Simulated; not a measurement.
Runs of the program on InPd. It takes space group Pm-3m (No. 221, cubic). The conventional cell has a = 3.272 Å, b = 3.272 Å, c = 3.272 Å, α = 90.00°, β = 90.00°, γ = 90.00°. Around In (site symmetry m-3m) lie 8 Pd at 2.83 Å. Around Pd (site symmetry m-3m) lie 8 In at 2.83 Å. The cell comes from a database or a generator and needn't be the stable form of this composition.

```tsv
task	level	spin	cell	k mesh	cutoff (eV)	points for each segment of the path	gap on the mesh (eV)	pressure (GPa)	relaxed volume (Å³/atom)
band structure	LDA	SOC, no magnetisation	as given	6 × 6 × 6	420	14	none	-6.9	-
relaxation of cell and atoms	BLYP+D3(BJ)	off	relaxed	8 × 8 × 8	420	-	none	0.0	(b)
band structure	r2SCAN	SOC, no magnetisation	as given	6 × 6 × 6	500	14	none	-0.5	-
relaxation of cell and atoms	PBEsol	off	relaxed	8 × 8 × 8	420	-	none	0.0	(d)
relaxation of cell and atoms	LDA	off	relaxed	8 × 8 × 8	420	-	none	0.0	16.60
relaxation of cell and atoms	RPBE+D4	off	relaxed	8 × 8 × 8	420	-	none	0.0	17.46
relaxation of cell and atoms	revPBE+D3(BJ)	off	relaxed	8 × 8 × 8	420	-	none	0.0	(a)
band structure	LDA	off	as given	8 × 8 × 8	420	14	none	(c)	-
band structure	PBEsol	off	as given	8 × 8 × 8	420	14	none	-3.0	-
relaxation of cell and atoms	PBEsol+D4	off	relaxed	8 × 8 × 8	420	-	none	0.0	16.81
relaxation of cell and atoms	RPBE+D3(BJ)	off	relaxed	8 × 8 × 8	420	-	none	0.0	14.82
relaxation of cell and atoms	revPBE+D4	off	relaxed	8 × 8 × 8	420	-	none	0.0	17.45
```

Alike in all rows: potentials or basis built-in PAW; smearing fermi-dirac 0.05 eV.

**Question.** Fill in the values left out.

**Answer.** (a) 17.03; (b) 17.41; (c) -7.1; (d) 17.11.

Caveats: the PAW data sets come from PBE, with cores solved anew for the run's functional, which leaves a small shift of forces and pressure; the plane-wave basis is chosen anew once the cell has moved, so the energies of steps on either side of that aren't comparable (some runs); pairwise dispersion overbinds metals, which lowers pressure and volume (some runs); spin-orbit coupling is left out, which moves the levels of the heavy elements (some runs); the volume moved by over 15 % (some runs).

A k mesh can miss the band edges, and rows without SOC leave out spin-orbit coupling on In, Pd.

A gap of «none» marks a metal or a gap under the smearing width.

Runs at the PBE level aren't shown here.

Time and hardware: 12 timed runs behind this (inputs of 2 atoms) took 1.5 to 27 s of wall time each (median 4.3 s), on 2 threads of Arm Neoverse V1 or Arm Neoverse V2. For example: PBEsol band structure, 1.5 s; PBEsol cell relaxation, 3.7 s; LDA cell relaxation, 4.1 s; RPBE+D3(BJ) cell relaxation, 4.6 s; PBEsol+D4 cell relaxation, 6.1 s; r2SCAN band structure with spin-orbit coupling, 27 s. Launch command: `dft run input.yaml --threads 2 --pin off --max-ram 5632MiB --backend cpu --events-out ev --progress --plain --runs-dir out`. Each time covers all that its run computed. The hosts were shared, so the times are rough. The program was a development build.
